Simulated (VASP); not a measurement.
Runs of VASP 6.6.1 on Mg3Sb2. Symmetry: P-3m1, No. 164, trigonal system. The conventional cell has a = 4.582 Å, b = 4.582 Å, c = 7.244 Å, α = 90.00°, β = 90.00°, γ = 120.00°. Around Sb (site symmetry 3m) lie 7 Mg at 2.82 to 3.15 Å. Mg (site symmetry -3m) has 6 Sb at 3.15 Å as nearest neighbours. Mg (site symmetry 3m) is surrounded by 4 Sb at 2.82 to 2.86 Å. 

| task | level | potentials or basis | spin | cell | k mesh | cutoff (eV) | gap on the mesh (eV) | pressure (GPa) | relaxed volume (Å³/atom) | largest force (eV/Å) |
| --- | --- | --- | --- | --- | --- | --- | --- | --- | --- | --- |
| relaxation of cell and atoms | LDA | VASP PAW LDA potentials, release 64 (Sb, Mg) | off | relaxed | 7 × 7 × 4 | 600 | (b) | -0.1 | 24.96 | - |
| relaxation of cell and atoms | PBEsol | VASP PAW PBE potentials, release 64 (Sb, Mg) | off | relaxed | 7 × 7 × 4 | 600 | 0.17 | 0.0 | (a) | 0.01 |
| band structure | PBEsol | VASP PAW PBE potentials, release 64 (Sb, Mg) | off | as given | 7 × 7 × 4 | 520 | 0.35 | -0.4 | - | 0.48 |
| band structure | LDA | VASP PAW LDA potentials, release 64 (Sb, Mg) | off | as given | 7 × 7 × 4 | 520 | (c) | -2.0 | - | 0.37 |

Alike in all rows: smearing fermi-dirac 0.05 eV.

Question: Fill in the values left out.

Answer: (a) 25.82; (b) 0.18; (c) 0.29.

Caveats: spin-orbit coupling is left out, which moves the levels of the heavy elements; an odd mesh through Γ misses points on the zone boundary, where band edges often lie (some runs); the PAW data sets were made with another functional, which shifts forces and pressure a little (some runs); the mesh misses the band edges, which the band path finds closer together (some runs).

A k mesh can miss the band edges, and the runs leave out spin-orbit coupling on Sb.

Runs at the PBE level aren't shown here.

Wall time of the runs with 5 atoms in the input: LDA band structure, 2.3 min; PBEsol band structure, 3 min; PBEsol cell relaxation, 3.9 min; LDA cell relaxation, 4.2 min. They ran on one MPI rank of AMD EPYC 7R13 (Zen 3). Launch command: `mpirun -np 1 vasp_std > vasp.out`. Each time covers all that its run computed. The hosts were shared, so the times are rough.
